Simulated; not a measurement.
YbAs, space group Fm-3m: an all-electron equation of state, run with the Python package of the program (0.2.0).

Script `run_eos_lapw.py`:
```python
"""E(V) of YbAs on LAPW."""

import warnings

import dft as az
from ase.eos import EquationOfState
from ase.units import GPa
import numpy as np

vectors0 = np.array([
    [0.0, 2.849, 2.849],
    [2.849, 0.0, 2.849],
    [2.849, 2.849, 0.0],
])
sites = [
    ("Yb", (0.0, 0.0, 0.0)),
    ("As", (0.5, 0.5, 0.5)),
]


def make_crystal(cell):
    crystal = az.Crystal(lattice=az.Lattice.of(cell))
    for symbol, position in sites:
        crystal = crystal.atom(symbol, position)
    return crystal

warnings.simplefilter("ignore", az.DeckWarning)

volumes, energies = [], []
for scale in np.linspace(0.94, 1.06, 7):
    cell = vectors0 * scale ** (1 / 3)
    calculation = (
        make_crystal(cell).calculation()
        .scf(max_iterations=60, extra_bands=2)
        .occupations("methfessel_paxton", width=0.2)
        .functional("pbesol")
        .mixing("msr1", beta=0.2)
        .kpoints(9, 9, 9)
        .pseudopotentials("all_electron", lapw=True)
    )
    summary = calculation.run(threads=1).report
    volumes.append(abs(np.linalg.det(cell)) / len(sites))
    energies.append(summary["free_energy_ev"] / len(sites))
    print(f"{scale:.3f} {volumes[-1]:9.4f} A^3/atom {energies[-1]:16.5f} eV/atom  (estimated basis error {1000 * summary['lapw_basis_errors']['total_ev_per_atom']:.2f} meV/atom)")
v0, e0, bulk = EquationOfState(volumes, energies, eos="birchmurnaghan").fit()
print(f"V0 = {v0:.4f} A^3/atom, B0 = {bulk / GPa:.1f} GPa")
```

From its runs, with one value withheld:

| V (Å³/atom) | F less the lowest row shown (meV/atom) |
| --- | --- |
| 21.737 | ? |
| 22.200 | 5.85 |
| 22.662 | 0.88 |
| 23.125 | 0.00 |
| 23.587 | 2.81 |
| 24.050 | 8.95 |
| 24.512 | 18.08 |

What is the missing energy at 21.737 Å³ an atom?

A third-order Birch-Murnaghan fit, E = E0 + (9 V0 B0 / 16) [(t - 1)³ B' + (t - 1)² (6 - 4t)] with t = (V0/V)^(2/3), through the 6 rows shown gives V0 = 22.997 Å³, B0 = 65.3 GPa, B' = 4.20 and E0 = -0.14 meV. At V = 21.737 Å³, t = 1.03828, and the fit extrapolates to 15.38 meV. The run gave 15.36 meV, a miss of 0.01 meV.

What to keep in mind:
- The settings weren't tested for convergence.
- Semilocal functionals put the nearly full 4f shell of Yb too close to the Fermi level.
- The mesh is modest for a metal, so energies can be off by several to tens of meV an atom and pressures by half a GPa or more; differences at equal mesh fare better.
- The structure is a deposited one; some such entries were measured under pressure or heat, so a shift against it needn't be the functional's error alone.
- Timing: 2.4 min on 1 thread of Arm Neoverse V2, on a shared host, peak memory 0.52 GiB.
